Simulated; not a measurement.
**Charge transition levels of the Ni on the W site in WS$_{2}$, term by term**

Method: DFT PBE, scalar-relativistic, plane waves, PAW. (420 eV cutoff, 2×2×2 k-mesh, shifted by half a step, Gaussian smearing of 0.01 eV, collinear spin)

Host crystal, relaxed:

```cif
data_structure
_symmetry_space_group_name_H-M 'P 1'
_symmetry_Int_Tables_number 1
_cell_length_a 7.6977
_cell_length_b 7.6977
_cell_length_c 7.6977
_cell_angle_alpha 23.900
_cell_angle_beta 23.900
_cell_angle_gamma 23.900
_cell_volume 65.78
loop_
_atom_site_label
_atom_site_type_symbol
_atom_site_fract_x
_atom_site_fract_y
_atom_site_fract_z
_atom_site_occupancy
W1 W 0.00068 0.00068 0.00068 1
S1 S 0.40407 0.40407 0.40407 1
S2 S 0.26395 0.26395 0.26395 1
```

The Ni on the W site was set at (0.001, 0.001, 0.001) of the host cell, in a supercell of 48 sites (1052 Å³), relaxed at fixed cell in each charge q. The host's Kohn–Sham gap is 1.64 eV and its static dielectric constant 8.8 (mean). For each charge: the supercell's free energy over the neutral one with q electrons exchanged at the valence band top, F(q) − F(0) + qE_v; the image-charge term; and the term that aligns the potential far from the defect with the host's.

Spin-orbit coupling is left out, which matters for the bands and energies of heavy elements.

| q | F(q) − F(0) + qE_v (eV) | image charge (eV) | alignment (eV) |
| --- | --- | --- | --- |
| +1 | -0.187 | 0.266 | -0.246 |
| 0 | 0.000 | 0.000 | 0.000 |
| -1 | 0.412 | 0.266 | 0.152 |

Task: Add the terms and find the levels between neighbouring charges, ε(q/q′) = [A(q′) − A(q)]/(q − q′), with and without the two corrections.

Result: A(q): -0.167 eV for +1, 0.000 eV for 0, 0.829 eV for -1.
```
 level corrected (eV over E_v) uncorrected (eV)
(+1/0)                     0.17              0.19
(0/-1)                     0.83              0.41
```

As a check, a point charge in a simple cubic cell of this volume has q²αe²/(2εL) = 0.228 q² eV (e² = 14.40 eV Å, α = 2.837, L = 10.17 Å); the shape of the real cell and the anisotropy of ε can change it somewhat. The term grows as q², so it pushes donor levels down and acceptor levels up.

Task: Which of these charges is lowest with the Fermi level at the valence band top, at mid-gap and at the conduction band bottom?

Result: The line A(q) + qE_F that lies lowest gives the charge: +1 at E_F = 0.00 eV, 0 at E_F = 0.82 eV, -1 at E_F = 1.64 eV. In charge +1 the cell has partly filled levels, from a carrier spread over the host's bands, a defect level that the small cell broadens into a band, or a degenerate defect level that the symmetric start can't split, so the levels beside it are doubtful. Charges beyond those computed could lie lower near the band edges.

Task: The neutral defect forms at 4.66 eV with atoms taken from and returned to the elements. What are the formation energies at those three Fermi levels, and what share of sites would hold the defect at 1200 K with E_F at mid-gap, if the host still stood at that temperature?

Result: E_f = E_f(0) + A(q) + qE_F = 4.49, 4.66, 3.85 eV. In the dilute limit the share is exp(−E_f/k_BT) = exp(−4.656/0.1034) = 2.8×10⁻²⁰, leaving out degeneracy and vibrational entropy. Both elements stand at their elemental potentials, a limit that the host or competing compounds often put out of reach. The small cell and the narrow Kohn–Sham gap leave errors of tenths of an eV or more, which change the share by orders of magnitude.

Within the charges computed, Ni on the W site acts as a deep acceptor: its (0/-1) level lies at 0.83 eV, almost exactly mid-gap, so neutral and negative cells are practically degenerate there. The two corrections add for this level, which without them would sit in the lower part of the gap. For (+1/0) they nearly cancel, but that level is too close to the valence band to establish a donor state.

Ni brings four more valence electrons than W, yet it doesn't behave as a simple donor. Its 3d shell is more compact and lower in energy than W 5d and overlaps less with S 3p, which probably leaves unfilled Ni–S antibonding states in the gap. Such a centre would trap electrons in n-type material rather than supply them, and its level is too deep to provide many free holes. The high formation energy fits the preference of Ni for lower oxidation states in sulfides. Whether Ni would rather sit between the layers isn't tested.

Run times: 6 of the runs behind this took 3.5 s to 5.8 min of wall time each (median 21 s), on 1 to 10 threads of various Arm Neoverse and Intel Xeon processors (where recorded). Of these: PBE single point, 14 s on 4 threads; PBE relaxation (2 runs), 2.9 to 5.8 min each on 4 threads. Launch command of the longest: `dft run input.yaml --threads 4 --pin off --max-ram 6144MiB --backend cpu --events-out ev --progress --plain --runs-dir out`. This isn't a like-for-like benchmark. Some machines were shared, and the program was a development build.
